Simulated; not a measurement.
SnP: changes ranked by their effect on the pressure

```xyz
2
Lattice="-1.9203 1.9203 3.0350 1.9203 -1.9203 3.0350 1.9203 1.9203 -3.0350" Properties=species:S:1:pos:R:3 pbc="T T T"
Sn    0.0000    0.0000    0.0037
P     0.0000    0.0000    3.4684
```

Atoms are numbered in the order listed.

Structure from Materials Project entry mp-7526 (possibly hypothetical), not relaxed further.

These are results of DFT, r2SCAN, all-electron LAPW, scalar-relativistic, not measurements.

The runs use a Γ-centred 12×12×12 k mesh, Fermi–Dirac smearing of 0.08 eV, basis error target 0.5 meV/atom, no spin polarisation.

Spin–orbit coupling is off unless a change turns it on.

In this reference run the pressure is -0.2 GPa (positive in compression). Each change below is made alone, on the same k mesh, with fractional coordinates held unless an atom is moved; x, y and z are the Cartesian axes.

Order the changes by the shift of the pressure, most negative first.
A. volume scaled by 0.975
B. no relativity
C. functional lda
D. functional pbesol
E. functional pbe

C (-3.0 GPa), D (-1.5 GPa), B (0.0 GPa), E (+1.6 GPa), A (+2.0 GPa).

Run times: 6 timed runs behind this (inputs of 2 atoms) took 50 to 65 s of wall time each (median 60 s), on one thread (processor not recorded). The program was a development build.
